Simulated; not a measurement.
The polar optical mode of CsI at 5 GPa, worked through

All numbers below come from DFT PBE, scalar-relativistic, plane waves, PAW. Cutoff 420 eV, 6×6×6 k-points (Γ-centred), fixed occupations. No spin polarisation. Phonons by linear response, acoustic sum rule imposed.

The cell, relaxed at 5 GPa:
```cif
data_structure
_symmetry_space_group_name_H-M 'Fm-3m'
_symmetry_Int_Tables_number 225
_cell_length_a 7.1362
_cell_length_b 7.1362
_cell_length_c 7.1362
_cell_angle_alpha 90.000
_cell_angle_beta 90.000
_cell_angle_gamma 90.000
_cell_volume 363.42
loop_
_atom_site_label
_atom_site_type_symbol
_atom_site_symmetry_multiplicity
_atom_site_Wyckoff_symbol
_atom_site_fract_x
_atom_site_fract_y
_atom_site_fract_z
_atom_site_occupancy
Cs1 Cs 4 a 0.00000 0.00000 0.00000 1
I1 I 4 b 0.50000 0.00000 0.00000 1
```

Spin–orbit coupling is left out, which matters for heavy elements. Other phases may be more stable at this pressure.

Linear response gives ν_TO = 100.1 cm⁻¹, Born charges ±1.204 e (positive on Cs) and ε∞ = 3.269. The primitive cell holds 90.854 Å³, and the masses are 132.905 and 126.904 amu.

Question: Find ν_LO and the static dielectric constant.

Answer: The long-wave field adds a restoring force: ω_LO² − ω_TO² = Z*²e²/(ε_vac ε∞ μV). In these units ν_LO² − ν_TO² = 4.92064×10⁷ Z*²/(μ V ε∞) cm⁻², with μ = m₁m₂/(m₁ + m₂) = 64.918 amu: 3697 cm⁻². So ν_LO = √(100.1² + 3697) = 117.1 cm⁻¹, and the run gives 117.1. Lyddane–Sachs–Teller then gives ε0 = ε∞ (ν_LO/ν_TO)² = 4.47, against 4.47 in the run (it forms both from the same three quantities, so the match checks the arithmetic only). Between ν_TO and ν_LO the dielectric function is negative and an undamped crystal reflects fully: a reststrahlen band from 85.4 to 99.9 μm.

Question: What do the Clausius–Mossotti polarisability and the Szigeti charge come to?

Answer: With the Lorentz local field, α = (3V/4π)(ε∞ − 1)/(ε∞ + 2) = 9.34 Å³ for the pair, and e_S = 3Z*/(ε∞ + 2) = 0.69 e. The Born charge includes the electrons' response to the dipole's own local field, and e_S takes that enhancement out. The Lorentz field assumes point-like polarisable ions, a fair picture at this small ε∞.

Question: How strongly does a slow electron couple to the LO mode?

Answer: For one isotropic parabolic band, Fröhlich's constant is α_F = (1/ε∞ − 1/ε0) √(m* Ry/ħω_LO), with Ry = 13.606 eV, ħω_LO = 14.5 meV and m* in free-electron masses: α_F = 0.0824 × 30.61 × √m* = 2.52 √m*. The band mass isn't part of this run; for m* = 0.1, 0.3 and 1 it gives 0.80, 1.38, 2.52. In weak coupling the polaron lies α_F ħω_LO below the band edge (20 meV at m* = 0.3) with a mass m*(1 + α_F/6); past α_F of about 5 or 6 that expansion fails. A semilocal functional's ε∞ tends to be too large, which taken alone lowers α_F.

This rock-salt form isn't the usual stable structure of the compound at low pressure.

Cost: the PBE phonon run behind this took 59 s on one thread (processor not recorded). The program was a development build.
